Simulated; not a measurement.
# ZrSeS: an axial (c/a) deformation path

An exercise on one series of results from a longer session: the logs are not shown, and one member is left open.

Computed with an electronic-structure code (DFT PBEsol, scalar-relativistic, plane waves, PAW, unless a step's input says otherwise).

## The system as given

Symmetry: P3m1, No. 156, trigonal system. The conventional cell has a = 3.750 Å, b = 3.750 Å, c = 6.235 Å, α = 90.00°, β = 90.00°, γ = 120.00°. Around Zr (site symmetry 3m) lie 3 S at 2.57 Å and 3 Se at 2.70 Å. Se (site symmetry 3m) has 3 Zr at 2.70 Å as nearest neighbours. S (site symmetry 3m) is surrounded by 3 Zr at 2.57 Å.

Structure file:

```
CELL_PARAMETERS angstrom
3.75002 0.00000 0.00000
-1.87501 3.24762 0.00000
0.00000 0.00000 6.23482
ATOMIC_POSITIONS crystal
Zr 0.66667 0.33333 0.01251
Se 0.33333 0.66667 0.75338
S 0.00000 0.00000 0.23411
```

Source of the structure: the Materials Project (structure only).

The first run:

File input.yaml:

```yaml
crystal:
  lattice:
    - [3.7500238339, 0.0, 0.0]
    - [-1.8750119169, 3.2476159049, 0.0]
    - [0.0, 0.0, 6.2348208942]
  atoms:
    - { symbol: Zr, position: [0.66666667, 0.33333333, 0.01250955] }
    - { symbol: Se, position: [0.33333333, 0.66666667, 0.75337843] }
    - { symbol: S, position: [0.0, 0.0, 0.23411203] }
basis:
  ecutwfc: 420
kpoints:
  mp_grid: { grid: [6, 6, 4] }
hamiltonian:
  xc: pbesol
scf:
  occupations: { method: gaussian, width: 0.1 }
output:
  forces: true
  stress: true
  eigenvalues: true
```

Steps of the session up to this table: A first look at the start; The undisturbed cell; Point ρ = 0.850; Point ρ = 1.200; At ρ = 0.920; ρ = 1.100; ρ = 0.960; ρ = 1.050; At ρ = 0.800; ρ = 1.300.

One table of the session follows, with a row left open; its other results are not shown here.

Collected from the runs (energy zero: the undisturbed cell):

| ρ | ΔE (meV/atom) | pressure (GPa) | gap on the mesh (eV) |
| --- | --- | --- | --- |
| 0.800 | 166.4 | -4.9 | 0.43 |
| 0.850 | 99.7 | -4.1 | 0.64 |
| 0.920 | 34.9 | -3.2 | 0.79 |
| 0.960 | ? | ? | ? |
| 1.000 | 0.0 | -2.5 | 0.65 |
| 1.050 | -1.2 | -2.1 | 0.38 |
| 1.100 | 13.2 | -1.8 | 0.10 |
| 1.200 | 80.3 | -1.7 | 0.00 |
| 1.300 | 184.1 | -2.0 | 0.00 |

Estimate the missing values for ρ = 0.960.

Worked estimate for «ΔE (meV/atom)». A straight line through the neighbours (0.920, 34.9) and (1.000, 0.0) gives 34.9 + (0.0 − 34.9) × (0.960 − 0.920) / (1.000 − 0.920) = 17.5; a parabola fitted to 4 rows on both sides gives 12.3.

**Answer.** ΔE (meV/atom): 12.3; pressure (GPa): -2.8; gap on the mesh (eV): 0.81. In «ΔE (meV/atom)» the line misses by +5.2 and the parabola by 0.0.

Where the gap reads zero, the mesh chosen for the insulator is on the coarse side.

To keep in mind: Layers here are held mostly by dispersion, which this level lacks, so their spacing and the stiffness across them are unreliable there.

Run times: 10 of the runs behind this (PBEsol single point; inputs of 3 atoms) took 0.64 to 17 s of wall time each (median 15 s), on 1 to 4 threads (processor not recorded). The program was a development build.
